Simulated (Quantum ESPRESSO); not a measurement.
**Al2O3: equation of state with LDA**

Crystal: Al2O3.

```
Al O
1.0
     4.43348   -2.86990    0.00000
     4.43348    2.86990    0.00000
    -2.18855    0.00000    4.65786
Al O
4 6
Direct
  0.74202 0.92725 0.41896
  0.25798 0.07275 0.58104
  0.92725 0.74202 0.91896
  0.07275 0.25798 0.08104
  0.39269 0.18062 0.35495
  0.95736 0.04264 0.25000
  0.81938 0.60731 0.14505
  0.60731 0.81938 0.64505
  0.04264 0.95736 0.75000
  0.18062 0.39269 0.85495
```

The cell comes from a database or a generator and needn't be the stable form of this composition.

| Quantity | Value |
| --- | --- |
| Program | Quantum ESPRESSO 7.5 |
| Task | equation of state |
| Functional | LDA |
| Potentials or basis | GBRV 1.5 LDA |
| Cutoff | 612 eV |
| Density cutoff | 4898 eV |
| k mesh | 6 × 6 × 6 |
| Occupations | fermi-dirac, width 0.05 eV |
| Spin | no spin polarisation |
| Form of the LDA correlation | PZ81 |
| Mixing beta | 0.5 |
| Most SCF iterations | 120 |
| SCF threshold | 2e-09 Ry |

The equilibrium volume is 11.43 Å³/atom and the bulk modulus at fixed shape and positions is 181 GPa. The pressure derivative of the bulk modulus is 4.1.

Energy against volume, from the lowest point:
| volume (Å³/atom) | energy (meV/atom) |
| --- | --- |
| 11.142 | 4.11 |
| 11.379 | 0.00 |
| 11.616 | 1.57 |
| 11.853 | 8.24 |
| 12.090 | 19.51 |
| 12.327 | 34.93 |
| 12.564 | 54.08 |

All runs of the series together: 12 min on 2 threads of Arm Neoverse V2, on a shared host.

Caveat: the cell was scaled at fixed shape and fractional positions, which overstates the stiffness of a crystal with free parameters, most of all of layers and chains.
